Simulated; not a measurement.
# ZrO2 (Cubic zirconia): lattice vibrations and screening

Aim: for ZrO2 (Cubic zirconia), relax the cell, tighten the relaxation for response calculations, compute its response and get the zone-centre modes.

The COD entry's cell or inner coordinates are ideal or old and differ from later refinements, so a difference from it is no clean test against experiment.

Method: DFT PBE, scalar-relativistic, plane waves, PAW.

1 further run of the same task is left out (set aside as unsound or not needed).

**1. Starting point**

The structure is cubic, space group Fm-3m (No. 225). Conventional cell: a = 5.070 Å, b = 5.070 Å, c = 5.070 Å, α = 90.00°, β = 90.00°, γ = 90.00°. Around Zr (site symmetry m-3m) lie 8 O at 2.20 Å. Around O (site symmetry -43m) lie 4 Zr at 2.20 Å.

Coordinates:

```
Zr O
1.0
     0.00000    2.53500    2.53500
     2.53500    0.00000    2.53500
     2.53500    2.53500    0.00000
Zr O
1 2
Direct
  0.00000 0.00000 0.00000
  0.25000 0.25000 0.25000
  0.75000 0.75000 0.75000
```

Source of the structure: the Crystallography Open Database.

**2. Quick check of gap, pressure and forces**

File input.yaml:

```yaml
crystal:
  lattice:
    - [0.0, 2.535, 2.535]
    - [2.535, 0.0, 2.535]
    - [2.535, 2.535, 0.0]
  atoms:
    - { symbol: Zr, position: [0.0, 0.0, 0.0] }
    - { symbol: O, position: [0.25, 0.25, 0.25] }
    - { symbol: O, position: [0.75, 0.75, 0.75] }
basis:
  ecutwfc: 420
kpoints:
  mp_grid: { grid: [6, 6, 6] }
hamiltonian:
  xc: pbe
scf:
  occupations: { method: gaussian, width: 0.1 }
output:
  forces: true
  stress: true
  eigenvalues: true
```

On the command line:

```
$ dft run input.yaml --threads 1 --pin off --max-ram 2560MiB --backend cpu --events-out ev --progress --plain --runs-dir out
```

Log, shortened:

```text
[...]
SCF converged after 6 iterations
Free energy (F): -5323.801830 eV
[...]
E sigma→0 (E₀):  -5323.801830 eV
Fermi energy:    14.042543 eV
[...]
--- Forces (eV/Å), atoms counted from 1 ---
  atom   1  Zr    -0.00000000     0.00000000     0.00000000
  atom   2  O      0.00000000     0.00000000    -0.00000000
  atom   3  O      0.00000000     0.00000000    -0.00000000
[...]
--- Stress (GPa, compression-positive) ---
        6.763346      -0.000000       0.000000
       -0.000000       6.763346       0.000000
       -0.000000       0.000000       6.763346
  P = ⅓ Tr σ = 6.7633 GPa (67.633 kbar)
--- Band table (eV; the first three rows and the last of 16) ---
  k-point 0: bands = ["-35.6791", "-13.5001", "-13.5001", "-13.5001", "-5.9087", "-3.3045", "7.0461", "7.0461", "7.0461", "11.8102", "11.8102", "11.8102", "15.7383", "15.7383", "19.0149", "21.8531"]
[...]
```

Wall time 0.45 s (1 thread of Intel Xeon 6975P-C (Granite Rapids), shared host); peak memory 0.33 GiB.

From the probe: pressure 6.8 GPa, largest force 0.00 eV/Å, gap on this mesh 3.39 eV. By this gap the next run takes a mesh of 4×4×4 and a smearing of 0.02 eV.

**3. Relaxing cell and atoms**

Edit input.yaml of step 2 so:

```diff
@@ -12,3 +12,3 @@
 kpoints:
-  mp_grid: { grid: [6, 6, 6] }
+  mp_grid: { grid: [4, 4, 4] }
 hamiltonian:
@@ -16,3 +16,3 @@
 scf:
-  occupations: { method: gaussian, width: 0.1 }
+  occupations: { method: gaussian, width: 0.02 }
 output:
@@ -21 +21,6 @@
   eigenvalues: true
+relax:
+  adjacent_minimum: "off"
+  f_tol: 0.005
+  max_steps: 80
+  cell: { stress_tol: 0.05 }
```

On the command line:

```
$ dft run input.yaml --threads 1 --pin off --max-ram 2560MiB --backend cpu --events-out ev --progress --plain --runs-dir out
```

Log:

```text
Warning: RAYON_NUM_THREADS=1 ignored (pool sized by the plan → 1); use --threads N
Engine: dft, x86_64-unknown-linux-gnu
Pseudopotentials: kind: paw
Pseudopotential: Zr, paw, valence charge 12, recommended cutoff 420 eV (normal), Zr.paw
Pseudopotential: O, paw, valence charge 6, recommended cutoff 420 eV (normal), O.paw
Functional definition: PBE
  parameter kappa = 0.804
  parameter beta = 0.06672455060314922
  exchange = pbe_x(kappa = kappa, mu = beta*pi^2/3)
  correlation = pbe_c(beta = beta)
Crystal: 3 atoms, lattice volume = 32.581 Å³
Basis set: ecut = 420 eV, 609 PW (Γ), exchange–correlation on 48×48×48 points (8 copies of the dense FFT grid, shifted against one another)
Bands: 16, of which v1, the nominal top of the filled ones, is band 12 counted from 1 (11 counted from 0)
Symmetry: 48 space group operations
Space group: Fm-3m (ITA 225), of the structure as read, at distance tolerance 3.2e-5 Å
k-points: 8 of 64
Non-local potential: Zr, projectors of the file, l = 0: 3, l = 1: 2, l = 2: 2, l = 3: 2
Non-local potential: O, projectors of the file, l = 0: 2, l = 1: 2, l = 2: 1
PAW form: soft (Blöchl's): semilocal exchange-correlation on the pseudo side does not see the compensation charge
PAW one-centre angular grid: Zr, 590 points (default); XC on 64 Gauss nodes
PAW one-centre angular grid: O, 110 points (default); XC on 64 Gauss nodes
Initial density: superposition of atomic densities (neutral atoms: chi_scale 0, normalization atom), corrected by the library's trained network
Initial wavefunctions: pseudopotential atomic-orbital guess
Functional: x = pbe(κ = 0.804, μ = 0.2195149727645171), c = pbe(β = 0.06672455060314922)
SCF iter   1: F=—  HF=-5323.801927 eV  |F-HF|=—  |Δ(HF+E_count)|=         —  Δρ=2.22e-3  dr2=1.07e-3  ethr=1.77e-3  ⟨swp⟩=6.0  Hψ=595  notcnv=0
preconditioner: auto → none  [insulator: Δε(μ)=3.425 eV  Ē_g=17.368 eV  σ=0.020 eV  W_gap=1.00  n_scr=14 (ndim 8)  ℏωp=30.5 eV  f_vac=0.023  D(μ)=0.00/eV (n_scr^D=0)  ε∞_Penn≈4.1]
SCF iter   2: F=—  HF=-5323.801860 eV  |F-HF|=—  |Δ(HF+E_count)|=   6.65e-5  Δρ=1.48e-3  dr2=5.41e-4  ethr=4.46e-6  ⟨swp⟩=2.0  Hψ=319  notcnv=0
SCF iter   3: F=—  HF=-5323.801762 eV  |F-HF|=—  |Δ(HF+E_count)|=   9.86e-5  Δρ=5.99e-4  dr2=1.80e-5  ethr=2.26e-6  ⟨swp⟩=2.0  Hψ=191  notcnv=0
SCF iter   4: F=—  HF=-5323.801713 eV  |F-HF|=—  |Δ(HF+E_count)|=   4.82e-5  Δρ=1.87e-4  dr2=2.11e-6  ethr=7.52e-8  ⟨swp⟩=2.0  Hψ=223  notcnv=0
iter 5 did not close the SCF: its close was put off for the readings that it lacked (scf_convergence_deferred on its scf_iter line)
SCF iter   5: F=-5323.801722 eV  HF=-5323.801722 eV  |F-HF|=2.54e-8  |Δ(HF+E_count)|=   8.84e-6  Δρ=1.74e-5  dr2=4.28e-8  ethr=8.79e-9  ⟨swp⟩=2.0  Hψ=223  notcnv=0
SCF iter   6: F=-5323.801722 eV  HF=-5323.801722 eV  |F-HF|=9.22e-10  |Δ(HF+E_count)|=   3.72e-8  Δρ=2.32e-6  dr2=7.43e-10  ethr=1.78e-10  ⟨swp⟩=2.0  Hψ=463  notcnv=0
SCF 1 converged in 6 iterations: F = -5323.801722 eV  dr2 = 7.43e-10
relax step   1: F+E_penalty+E_count = -5323.80172220 eV  Δ(F+E_penalty+E_count) = +0.000e0 eV  max|allowed force component| = 5.011e-18 eV/Å  Δτ_max = 0.0000 Å  P = +6.758 GPa  Ω = 32.581 Å³  (6 SCF iters, dr2 threshold 1.00e-7 eV, accepted)
Crystal: 3 atoms, lattice volume = 33.589 Å³
Basis set: ecut = 420 eV, 645 PW (Γ), exchange–correlation on 48×48×48 points (8 copies of the dense FFT grid, shifted against one another)
Initial density: handed on by an earlier stage of this run
Initial wavefunctions: those handed on with the density
iter 1 solved again at ethr=2.97e-5 eV; its pass at ethr=3.10e-3 eV (dr2=7.12e-3 eV) is discarded
SCF iter   1: F=—  HF=-5323.816430 eV  |F-HF|=—  |Δ(HF+E_count)|=         —  Δρ=5.01e-3  dr2=7.02e-3  ethr=2.97e-5  ⟨swp⟩=1.0  Hψ=785  notcnv=0
preconditioner: auto → none  [insulator: Δε(μ)=3.263 eV  Ē_g=17.115 eV  σ=0.020 eV  W_gap=1.00  n_scr=14 (ndim 8)  ℏωp=30.1 eV  f_vac=0.030  D(μ)=0.00/eV (n_scr^D=0)  ε∞_Penn≈4.1]
SCF iter   2: F=—  HF=-5323.815457 eV  |F-HF|=—  |Δ(HF+E_count)|=   9.73e-4  Δρ=3.10e-3  dr2=2.89e-3  ethr=2.92e-5  ⟨swp⟩=2.0  Hψ=224  notcnv=0
SCF iter   3: F=—  HF=-5323.814792 eV  |F-HF|=—  |Δ(HF+E_count)|=   6.66e-4  Δρ=7.61e-4  dr2=1.99e-4  ethr=1.21e-5  ⟨swp⟩=2.0  Hψ=210  notcnv=0
SCF iter   4: F=—  HF=-5323.814686 eV  |F-HF|=—  |Δ(HF+E_count)|=   1.06e-4  Δρ=2.18e-4  dr2=1.32e-5  ethr=8.28e-7  ⟨swp⟩=2.0  Hψ=175  notcnv=0
SCF iter   5: F=-5323.814696 eV  HF=-5323.814695 eV  |F-HF|=1.52e-7  |Δ(HF+E_count)|=   9.29e-6  Δρ=2.52e-5  dr2=1.30e-7  ethr=1.25e-9  ⟨swp⟩=3.5  Hψ=573  notcnv=0
SCF 2 converged in 5 iterations: F = -5323.814696 eV  dr2 = 1.30e-7
relax step   2: F+E_penalty+E_count = -5323.81469551 eV  Δ(F+E_penalty+E_count) = -1.297e-2 eV  max|allowed force component| = 5.782e-18 eV/Å  Δτ_max = 0.0000 Å  P = -1.077 GPa  Ω = 33.589 Å³  energy of the carried Pulay correction = -4.302e-3 eV  (5 SCF iters, dr2 threshold 3.00e-7 eV, accepted)
Crystal: 3 atoms, lattice volume = 33.447 Å³
iter 1 solved again at ethr=6.66e-7 eV; its pass at ethr=3.10e-3 eV (dr2=1.60e-4 eV) is discarded
SCF iter   1: F=—  HF=-5323.815944 eV  |F-HF|=—  |Δ(HF+E_count)|=         —  Δρ=6.91e-4  dr2=1.29e-4  ethr=6.66e-7  ⟨swp⟩=2.4  Hψ=741  notcnv=0
preconditioner: auto → none  [insulator: Δε(μ)=3.326 eV  Ē_g=17.164 eV  σ=0.020 eV  W_gap=1.00  n_scr=14 (ndim 8)  ℏωp=30.1 eV  f_vac=0.027  D(μ)=0.00/eV (n_scr^D=0)  ε∞_Penn≈4.1]
SCF iter   2: F=—  HF=-5323.815804 eV  |F-HF|=—  |Δ(HF+E_count)|=   1.40e-4  Δρ=4.26e-4  dr2=5.53e-5  ethr=5.39e-7  ⟨swp⟩=2.0  Hψ=192  notcnv=0
SCF iter   3: F=—  HF=-5323.815791 eV  |F-HF|=—  |Δ(HF+E_count)|=   1.32e-5  Δρ=9.87e-5  dr2=3.23e-6  ethr=2.31e-7  ⟨swp⟩=2.0  Hψ=178  notcnv=0
SCF iter   4: F=-5323.815791 eV  HF=-5323.815791 eV  |F-HF|=8.12e-8  |Δ(HF+E_count)|=   1.08e-9  Δρ=2.73e-5  dr2=1.96e-7  ethr=1.25e-9  ⟨swp⟩=3.0  Hψ=497  notcnv=0
SCF 3 converged in 4 iterations: F = -5323.815791 eV  dr2 = 1.96e-7
relax step   3: F+E_penalty+E_count = -5323.81579118 eV  Δ(F+E_penalty+E_count) = -1.096e-3 eV  max|allowed force component| = 7.614e-18 eV/Å  Δτ_max = 0.0000 Å  P = -0.038 GPa  Ω = 33.447 Å³  energy of the carried Pulay correction = -3.703e-3 eV  (4 SCF iters, dr2 threshold 3.00e-7 eV, accepted)
Basis set: ecut = 420 eV, 645 PW (Γ), exchange–correlation on 50×50×50 points (8 copies of the dense FFT grid, shifted against one another)
Initial wavefunctions: pseudopotential atomic-orbital guess (no wavefunctions were taken with the density)
iter 1 solved again at ethr=3.58e-8 eV; its pass at ethr=3.10e-3 eV (dr2=8.58e-6 eV) is discarded
SCF iter   1: F=—  HF=-5323.819028 eV  |F-HF|=—  |Δ(HF+E_count)|=         —  Δρ=2.77e-4  dr2=2.82e-6  ethr=3.58e-8  ⟨swp⟩=3.1  Hψ=989  notcnv=0
preconditioner: auto → none  [insulator: Δε(μ)=3.320 eV  Ē_g=17.161 eV  σ=0.020 eV  W_gap=1.00  n_scr=14 (ndim 8)  ℏωp=30.1 eV  f_vac=0.025  D(μ)=0.00/eV (n_scr^D=0)  ε∞_Penn≈4.1]
SCF iter   2: F=—  HF=-5323.819212 eV  |F-HF|=—  |Δ(HF+E_count)|=   1.84e-4  Δρ=1.38e-4  dr2=1.25e-6  ethr=1.17e-8  ⟨swp⟩=2.0  Hψ=192  notcnv=0
SCF iter   3: F=—  HF=-5323.819234 eV  |F-HF|=—  |Δ(HF+E_count)|=   2.21e-5  Δρ=7.41e-5  dr2=5.07e-7  ethr=5.21e-9  ⟨swp⟩=2.0  Hψ=182  notcnv=0
SCF iter   4: F=—  HF=-5323.819240 eV  |F-HF|=—  |Δ(HF+E_count)|=   5.73e-6  Δρ=9.43e-6  dr2=6.90e-9  ethr=2.11e-9  ⟨swp⟩=2.0  Hψ=189  notcnv=0
SCF iter   5: F=—  HF=-5323.819240 eV  |F-HF|=—  |Δ(HF+E_count)|=   6.97e-8  Δρ=1.32e-6  dr2=2.79e-10  ethr=2.87e-11  ⟨swp⟩=2.0  Hψ=179  notcnv=0
SCF iter   6: F=-5323.819240 eV  HF=-5323.819240 eV  |F-HF|=4.55e-12  |Δ(HF+E_count)|=  3.00e-10  Δρ=1.13e-7  dr2=3.09e-12  ethr=1.00e-12  ⟨swp⟩=5.8  Hψ=564  notcnv=0
SCF 4 converged in 6 iterations: F = -5323.819240 eV  dr2 = 3.09e-12
relax step   4: F+E_penalty+E_count = -5323.81924022 eV  Δ(F+E_penalty+E_count) = -3.449e-3 eV  max|allowed force component| = 8.963e-18 eV/Å  Δτ_max = 0.0000 Å  P = +0.179 GPa  Ω = 33.447 Å³  stress off target by 1.79e-1 GPa  SCF on the basis re-selected at this cell (its energy is not comparable with the rows above)  (6 SCF iters)
basis re-selected at this cell: Δ(F+E_penalty+E_count) = -3.449e-3 eV, ΔP = +0.217 GPa vs the last step (what re-selecting the basis moved, of the pressure what is left beyond the Pulay correction that the steps carried, after the strain that the cell walked since its last selection, with what the two solves' SCF thresholds leave and, on support functions, any second-order correction that the steps lacked; it is no measure of the basis error at this ecutwfc). The dense FFT grid was sized anew with the basis: this SCF ran on 25×25×25 points, the steps before it on 24×24×24, so part of this shift can come from that change (see relax.cell in the input reference). This SCF's stress stands 1.79e-1 GPa from its target on what of the cell is left free (relax.cell.stress_tol is 5.00e-2 GPa) and its largest allowed force component is 8.96e-18 eV/Å (relax.f_tol is 5.00e-3 eV/Å): not within both, so this SCF does not close the relaxation
Crystal: 3 atoms, lattice volume = 33.471 Å³
iter 1 solved again at ethr=2.07e-8 eV; its pass at ethr=3.10e-3 eV (dr2=4.97e-6 eV) is discarded
SCF iter   1: F=—  HF=-5323.819038 eV  |F-HF|=—  |Δ(HF+E_count)|=         —  Δρ=1.20e-4  dr2=4.00e-6  ethr=2.07e-8  ⟨swp⟩=2.4  Hψ=752  notcnv=0
preconditioner: auto → none  [insulator: Δε(μ)=3.316 eV  Ē_g=17.156 eV  σ=0.020 eV  W_gap=1.00  n_scr=14 (ndim 8)  ℏωp=30.1 eV  f_vac=0.025  D(μ)=0.00/eV (n_scr^D=0)  ε∞_Penn≈4.1]
SCF iter   2: F=—  HF=-5323.819147 eV  |F-HF|=—  |Δ(HF+E_count)|=   1.09e-4  Δρ=7.90e-5  dr2=1.89e-6  ethr=1.67e-8  ⟨swp⟩=2.0  Hψ=192  notcnv=0
SCF iter   3: F=—  HF=-5323.819147 eV  |F-HF|=—  |Δ(HF+E_count)|=   4.43e-7  Δρ=1.73e-5  dr2=1.04e-7  ethr=7.85e-9  ⟨swp⟩=2.0  Hψ=179  notcnv=0
SCF iter   4: F=-5323.819147 eV  HF=-5323.819147 eV  |F-HF|=3.02e-9  |Δ(HF+E_count)|=   1.01e-8  Δρ=4.96e-6  dr2=6.92e-9  ethr=3.33e-10  ⟨swp⟩=4.0  Hψ=382  notcnv=0
SCF 5 converged in 4 iterations: F = -5323.819147 eV  dr2 = 6.92e-9
relax step   5: F+E_penalty+E_count = -5323.81914662 eV  Δ(F+E_penalty+E_count) = +9.359e-5 eV  max|allowed force component| = 1.041e-17 eV/Å  Δτ_max = 0.0000 Å  P = +0.004 GPa  Ω = 33.471 Å³  energy of the carried Pulay correction = -1.075e-4 eV  (4 SCF iters, dr2 threshold 7.99e-8 eV, accepted)
iter 1 solved again at ethr=3.13e-8 eV; its pass at ethr=3.10e-3 eV (dr2=7.51e-6 eV) is discarded
SCF iter   1: F=—  HF=-5323.819037 eV  |F-HF|=—  |Δ(HF+E_count)|=         —  Δρ=8.36e-6  dr2=2.00e-8  ethr=3.13e-8  ⟨swp⟩=3.2  Hψ=992  notcnv=0
preconditioner: auto → none  [insulator: Δε(μ)=3.317 eV  Ē_g=17.156 eV  σ=0.020 eV  W_gap=1.00  n_scr=14 (ndim 8)  ℏωp=30.1 eV  f_vac=0.025  D(μ)=0.00/eV (n_scr^D=0)  ε∞_Penn≈4.1]
SCF iter   2: F=—  HF=-5323.819147 eV  |F-HF|=—  |Δ(HF+E_count)|=   1.10e-4  Δρ=1.04e-5  dr2=2.97e-8  ethr=8.32e-11  ⟨swp⟩=2.9  Hψ=258  notcnv=0
SCF iter   3: F=—  HF=-5323.819147 eV  |F-HF|=—  |Δ(HF+E_count)|=   6.23e-9  Δρ=2.79e-6  dr2=1.55e-9  ethr=8.32e-11  ⟨swp⟩=2.0  Hψ=173  notcnv=0
SCF iter   4: F=—  HF=-5323.819147 eV  |F-HF|=—  |Δ(HF+E_count)|=   1.27e-9  Δρ=1.54e-6  dr2=7.50e-10  ethr=6.46e-12  ⟨swp⟩=2.5  Hψ=211  notcnv=0
SCF iter   5: F=—  HF=-5323.819147 eV  |F-HF|=—  |Δ(HF+E_count)|=  8.19e-11  Δρ=7.57e-7  dr2=1.48e-10  ethr=3.13e-12  ⟨swp⟩=2.0  Hψ=137  notcnv=0
SCF iter   6: F=-5323.819147 eV  HF=-5323.819147 eV  |F-HF|=1.00e-11  |Δ(HF+E_count)|=  3.64e-12  Δρ=3.16e-7  dr2=2.37e-11  ethr=1.00e-12  ⟨swp⟩=4.6  Hψ=554  notcnv=0
SCF 6 converged in 6 iterations: F = -5323.819147 eV  dr2 = 2.37e-11
relax step   6: F+E_penalty+E_count = -5323.81914663 eV  Δ(F+E_penalty+E_count) = -1.407e-9 eV  max|allowed force component| = 1.426e-17 eV/Å  Δτ_max = 0.0000 Å  P = +0.006 GPa  Ω = 33.471 Å³  stress off target by 5.73e-3 GPa  SCF on the basis re-selected at this cell (its energy is not comparable with the rows above)  (6 SCF iters)
basis re-selected at this cell: Δ(F+E_penalty+E_count) = -1.407e-9 eV, ΔP = +0.002 GPa vs the last step (what re-selecting the basis moved, of the pressure what is left beyond the Pulay correction that the steps carried, after the strain that the cell walked since its last selection, with what the two solves' SCF thresholds leave and, on support functions, any second-order correction that the steps lacked; it is no measure of the basis error at this ecutwfc). This SCF's stress stands 5.73e-3 GPa from its target on what of the cell is left free (relax.cell.stress_tol is 5.00e-2 GPa) and its largest allowed force component is 1.43e-17 eV/Å (relax.f_tol is 5.00e-3 eV/Å): within both
SCF converged after 6 iterations
Free energy (F): -5323.819147 eV
Harris-Foulkes:  -5323.819147 eV  (|F-HF|=1.00e-11)
Internal energy: -5323.819147 eV  (E = F + TS)
E sigma→0 (E₀):  -5323.819147 eV
Fermi energy:    13.566067 eV
--- Per-component energies (eV) ---
  E_band       = -66.637203
  E_kinetic    = 686.611889
  E_local      = -1151.645108  (includes V_loc(G=0)·N_el)
  E_nonlocal   = 171.087997
  E_hartree    = 379.843802
  E_xc         = -311.773834
  E_vxc        = -382.585834  (∫ρ·V_xc dr)
  E_paw        = -3268.709000  (= ΣΔE_a)
  E_vpaw       = -149.798781  (= ΣTr[D̂ρ^β])
  E_aug_tail   = 0.004985  (compensation charges beyond the density's cutoff)
  E_ewald      = -1829.239878
  E_smearing   = -0.000000  (= −TS)
  E_closure    = 0.000000  (closes the sum)
  Σ components = -5323.819147   (vs F -5323.819147, Δ=0.00e0)
--- Forces (eV/Å), atoms counted from 1 ---
  atom   1  Zr    -0.00000000     0.00000000    -0.00000000
  atom   2  O      0.00000000     0.00000000     0.00000000
  atom   3  O     -0.00000000    -0.00000000    -0.00000000
  max |Σ_I F_I| component: 9.25e-18 eV/Å
--- Stress (GPa, compression-positive) ---
        0.005728       0.000000      -0.000000
       -0.000000       0.005728      -0.000000
       -0.000000      -0.000000       0.005728
  P = ⅓ Tr σ = 0.0057 GPa (0.057 kbar)
--- Band table (eV; the first three rows and the last of 8) ---
  k-point 0: bands = ["-36.2464", "-14.0634", "-14.0634", "-14.0634", "-6.2179", "-3.7130", "6.7635", "6.7635", "6.7635", "11.3798", "11.3798", "11.3798", "15.2246", "15.2246", "18.3748", "21.0887"]
  k-point 1: bands = ["-36.2249", "-14.4010", "-14.0964", "-14.0964", "-5.5581", "-4.1384", "7.2739", "7.2739", "8.1331", "10.2841", "10.6257", "10.6257", "15.8965", "15.8965", "18.6225", "20.4564"]
  k-point 2: bands = ["-36.2032", "-14.7017", "-14.1291", "-14.1291", "-5.2680", "-4.0905", "7.7649", "7.7649", "9.4084", "9.4476", "10.2790", "10.2790", "15.8432", "15.8432", "17.8515", "20.2091"]
  k-point 7: bands = ["-36.1888", "-14.5002", "-14.5002", "-14.2304", "-4.5207", "-4.5207", "7.2307", "7.3101", "9.5564", "9.5564", "10.5488", "11.7103", "16.2839", "16.4122", "18.0645", "18.0645"]
--- Relaxed structure (4 steps of the walk, 4 accepted, 2 SCFs on fresh bases) ---
  F+E_penalty+E_count = -5323.81914663 eV   max|allowed force component| = 1.426e-17 eV/Å   (the final SCF, on the basis selected at the relaxed cell)
  cell:  # Å, volume = 33.4712 Å³
    - [-4.012605475905277e-34, 2.557881875747106, 2.557881875747106]
    - [2.557881875747106, 8.27997955345533e-35, 2.557881875747106]
    - [2.557881875747106, 2.557881875747106, 2.0381488131582358e-34]
  atoms:
    - { symbol: Zr, position: [5.216670296866808e-34, -4.283240708658297e-34, -3.254926597264409e-34] }
    - { symbol: O, position: [0.24999999999999997, 0.24999999999999997, 0.24999999999999997] }
    - { symbol: O, position: [0.7499999999999999, 0.7499999999999999, 0.7499999999999999] }
```

It took 2.4 s on 1 thread of Intel Xeon 6975P-C (Granite Rapids), shared host; peak memory 0.34 GiB.

Relaxation path:

```csv
step,E - E(step 1) (eV/cell),largest force component (eV/Å),pressure (GPa),volume (Å³)
1,0.0000,0.0000,6.76,32.58
2,-0.0130,0.0000,-1.08,33.59
3,-0.0141,0.0000,-0.04,33.45
4,-0.0175,0.0000,0.18,33.45
5,-0.0174,0.0000,0.00,33.47
6,-0.0174,0.0000,0.01,33.47
```

Step 1 is the start. Steps 4, 6 each repeat the geometry before them on a plane-wave basis chosen anew, so the energy can jump there without any move.

Lengths and angles in the start's conventional setting:

|  | before | after | change |
| --- | --- | --- | --- |
| a (Å) | 5.070 | 5.116 | +0.9 % |
| b (Å) | 5.070 | 5.116 | +0.9 % |
| c (Å) | 5.070 | 5.116 | +0.9 % |
| volume (Å³/atom) | 10.86 | 11.16 | +2.7 % |
| shortest distance (Å) | 2.195 | 2.215 | +0.9 % |
| space group (0.01 Å) | Fm-3m | Fm-3m | same |

The run keeps the 48 symmetry operations of the start, so it could not have lowered the symmetry.

[end of part 1 of 2]
